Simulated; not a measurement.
**Na₂MgSiO₄ single point**

input.yaml

```yaml
crystal:
  lattice:
    - [6.962397, 0.0, 0.0]
    - [0.0, 5.442877, 0.0]
    - [0.002729, 0.0, 5.220557]
  atoms:
    - { symbol: O, position: [0.71678, 0.60026, 0.43548] }
    - { symbol: O, position: [0.21678, 0.39974, 0.93548] }
    - { symbol: O, position: [0.27791, 0.71452, 0.31204] }
    - { symbol: O, position: [0.77791, 0.28548, 0.81204] }
    - { symbol: Mg, position: [0.0, 0.18612, 0.0] }
    - { symbol: Mg, position: [0.5, 0.81388, 0.5] }
    - { symbol: O, position: [0.93827, 0.21182, 0.36245] }
    - { symbol: O, position: [0.43827, 0.78818, 0.86245] }
    - { symbol: O, position: [0.55832, 0.15553, 0.42645] }
    - { symbol: O, position: [0.05832, 0.84447, 0.92645] }
    - { symbol: Na, position: [0.49469, 0.18565, 0.98922] }
    - { symbol: Na, position: [0.99469, 0.81435, 0.48922] }
    - { symbol: Na, position: [0.7499, 0.6718, 0.98468] }
    - { symbol: Na, position: [0.2499, 0.3282, 0.48468] }
    - { symbol: Si, position: [0.24768, 0.68748, 0.00561] }
    - { symbol: Si, position: [0.74768, 0.31252, 0.50561] }
  symmetry: { tolerance: 0.0003 }
kpoints:
  mp_grid: { grid: [4, 5, 5], shift: [0, 0, 0] }
magnetization:
  spin_polarized: false
scf:
  occupations: { method: fermi_dirac, width: 0.0323 }
  lower_state_search: "off"
  max_iter: 200
hamiltonian:
  pseudopotentials: { kind: paw }
  xc: r2scan
basis:
  ecutwfc: 500
  fft_grid_basis: typed
output:
  forces: true
  stress: true
  eigenvalues: true
  populations: true
  elf: true
  write_potential: true
  volumetric_format: npy
  dos:
    e_range: [-12, 8]
    de: 0.05
    projected: { site_lists: { Mg: [Mg], Na: [Na], O: [O], Si: [Si] } }
checkpoint:
  read: saved_state
```

Command:

```sh
dft run input.yaml --threads 1 --pin off --max-ram 2560MiB --backend cpu --events-out ev --progress --plain --runs-dir out
```

The saved state is an earlier solution for the same cell, perhaps on another mesh. 

Output (shortened):

```
Pseudopotentials: kind: paw
Pseudopotential: O, paw, valence charge 6, recommended cutoff 500 eV (meta_gga), O.paw
Pseudopotential: Mg, paw, valence charge 10, recommended cutoff 500 eV (meta_gga), Mg.paw
Pseudopotential: Na, paw, valence charge 9, recommended cutoff 500 eV (meta_gga), Na.paw
Pseudopotential: Si, paw, valence charge 4, recommended cutoff 500 eV (meta_gga), Si.paw
Functional definition: r2SCAN
  exchange = r2scan_x(k0 = k0, k1 = k1, a1 = a1)
  correlation = r2scan_c
Crystal: 16 atoms, lattice volume = 197.835 Å³
Basis set: ecut = 500 eV, 5029 PW (Γ), exchange–correlation on 216×160×160 points (64 copies of the dense FFT grid, shifted against one another)
Bands: 72, of which v1, the nominal top of the filled ones, is band 56 counted from 1 (55 counted from 0)
Symmetry: 2 space group operations
Space group: Pc (ITA 7), of the structure as read, at distance tolerance 1.7e-3 Å
k-points: 33 of 100 (time reversal used)
Initial density: read from a saved state, or passed on in memory by an earlier SCF of this step, an earlier step, the calling program or the single point that the run made first
Functional: x = r2scan, c = r2scan; τ floored in thin density (d = 2e-4 eV/Å³)
SCF iter   1: F=-15655.9028 eV  Δρ=8.16e-4  dr2=3.37e-4  dr2_τ=6.56e-4
SCF iter   2: F=-15655.9029 eV  Δρ=4.29e-4  dr2=9.20e-5  dr2_τ=1.43e-4
SCF iter   3: F=-15655.9030 eV  Δρ=1.23e-4  dr2=2.09e-5  dr2_τ=6.07e-6
SCF iter   4: F=-15655.9030 eV  Δρ=2.96e-5  dr2=6.80e-7  dr2_τ=4.99e-7
SCF iter   5: F=-15655.9030 eV  Δρ=9.40e-6  dr2=1.04e-7  dr2_τ=4.12e-8
SCF iter   6: F=-15655.9030 eV  Δρ=2.69e-6  dr2=8.51e-9  dr2_τ=2.65e-9
Free energy (F): -15655.9030 eV
Harris-Foulkes:  -15655.9030 eV  (|F-HF|=3.14e-9)
Internal energy: -15655.9030 eV  (E = F + TS)
E sigma→0 (E₀):  -15655.9030 eV
Fermi energy:    5.8834 eV
--- Per-component energies (eV) ---
  E_band       = -1685.8796
  E_kinetic    = 2168.4994
  E_local      = -11135.0104  (includes V_loc(G=0)·N_el)
  E_nonlocal   = 1082.2108
  E_hartree    = 3990.7509
  E_xc         = -906.8879
  E_vxc        = -1269.9513  (∫ρ·V_xc dr)
  E_paw        = -3985.1322  (= ΣΔE_a)
  E_vpaw       = -600.1402  (= ΣTr[D̂ρ^β])
  E_aug_tail   = 0.0081  (compensation charges beyond the density's cutoff)
  E_vtau       = 87.0055  (kinetic-family band-sum trace: ∫τ·v_τ [+ j·A + Jᵃ·Aᵃ] dr)
  E_ewald      = -6869.7758
  E_core_change = -0.5659  (= ΣΔE_core)
  E_smearing   =  0.0000  (= −TS)
--- Forces (eV/Å), atoms counted from 1 ---
  atom   1  O      0.0011     0.5772    -0.2467
  atom   2  O      0.0011    -0.5772    -0.2467
  atom   3  O     -0.0533    -0.0010     0.5091
  atom   4  O     -0.0533     0.0010     0.5091
  atom   5  Mg     0.0429    -0.0208     0.1116
  atom   6  Mg     0.0429     0.0208     0.1116
  atom   7  O      0.5206    -0.2170    -0.2337
  atom   8  O      0.5206     0.2170    -0.2337
  atom   9  O     -0.5018    -0.1952    -0.2314
  atom  10  O     -0.5018     0.1952    -0.2314
  atom  11  Na    -0.0012    -0.0197     0.0131
  atom  12  Na    -0.0012     0.0197     0.0131
  atom  13  Na    -0.0058     0.0013     0.0149
  atom  14  Na    -0.0058    -0.0013     0.0149
  atom  15  Si    -0.0025     0.0137     0.0631
  atom  16  Si    -0.0025    -0.0137     0.0631
--- Stress (GPa, compression-positive) ---
        3.4427       0.0000       0.1918
        0.0000       3.4167       0.0000
        0.1918       0.0000       2.7560
  P = ⅓ Tr σ = 3.2051 GPa (32.051 kbar)
--- Löwdin populations: 16 sites ---
  site symbol       q [e]
     0      O      7.0924
     1      O      7.0924
     2      O      7.1019
     3      O      7.1019
     4     Mg      8.3611
     5     Mg      8.3611
     6      O      7.0895
     7      O      7.0895
     8      O      7.0883
     9      O      7.0883
    10     Na      8.2289
    11     Na      8.2289
    12     Na      8.2341
    13     Na      8.2341
    14     Si      2.3819
    15     Si      2.3819
  spilling = 0.0075 (of n_electrons = 112.0000)
```

Total energies depend on the potentials used, so only differences within one code and one set of settings carry meaning.

Origin: a database entry at a rescaled volume.

Cost: 65 s on 1 thread of Intel(R) Xeon(R) 6975P-C (Granite Rapids) (shared host), peak memory 1.1 GiB (start from a saved density).
